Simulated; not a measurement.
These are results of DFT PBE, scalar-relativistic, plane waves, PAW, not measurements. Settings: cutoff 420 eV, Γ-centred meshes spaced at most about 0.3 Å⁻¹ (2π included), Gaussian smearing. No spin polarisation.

Each guess is relaxed in cell and atoms at zero pressure, on a coarse mesh first where it starts far from rest and then on a converged one. The steps can't lower the symmetry of the start, but it can rise. Energies are static (0 K, no zero-point motion).

Two unrelaxed guesses for AlGaAs₂:

A.

```xyz
4
Lattice="3.8564 0.0000 0.0000 -1.9282 3.3397 0.0000 0.0000 0.0000 6.3598" Properties=species:S:1:pos:R:3 pbc="T T T"
Al    1.9282    1.1132    3.1798
Ga    0.0000    2.2265    6.3597
As    0.0000    2.2265    2.3787
As    1.9282    1.1132    5.5586
```

B.

```xyz
4
Lattice="3.8691 0.0000 0.0000 0.0000 3.8691 0.0000 0.0000 0.0000 5.4717" Properties=species:S:1:pos:R:3 pbc="T T T"
Al    0.0000    0.0000    0.0000
Ga    1.9345    1.9345    2.7358
As    1.9345    0.0000    1.3679
As    0.0000    1.9345    4.1038
```

Question: Which guess leads to the lower structure, and by how much?

Answer: B ends lower, by 7 meV/atom. A: P3m1 at 20.5 Å³/atom → P3m1 at 23.6 Å³/atom; B: P-4m2 at 20.5 Å³/atom → P-4m2 at 23.6 Å³/atom. Counting As atoms around Al and Ga (those within 1.25 times the shortest such distance or 1.15 times the sum of covalent radii), the end of A and the end of B both have Al 4, Ga 4. End of A. Conventional cell: a = 4.046 Å, c = 6.660 Å. Al is surrounded by 4 As at 2.48–2.49 Å; around Ga lie 4 As at 2.49 Å; As on its first site has 3 Al at 2.48 Å and 1 Ga at 2.49 Å; 1 more site not described. End of B. Conventional cell: a = 4.058 Å, c = 5.733 Å. Al is surrounded by 4 As at 2.48 Å; Ga is surrounded by 4 As at 2.49 Å; around As lie 2 Al at 2.48 Å and 2 Ga at 2.49 Å.

Shaken at random and relaxed again, the end of A came back. Shaken at random and relaxed again, the end of B came back. Neither end is the lowest form computed: that has Al and Ga ordered on zinc blende sites, space group R3m (No. 160), is reached from a Materials Project cell and lies 1 meV/atom below the better end. Some candidate types were left out of the draw beforehand, so a known form may be missing.
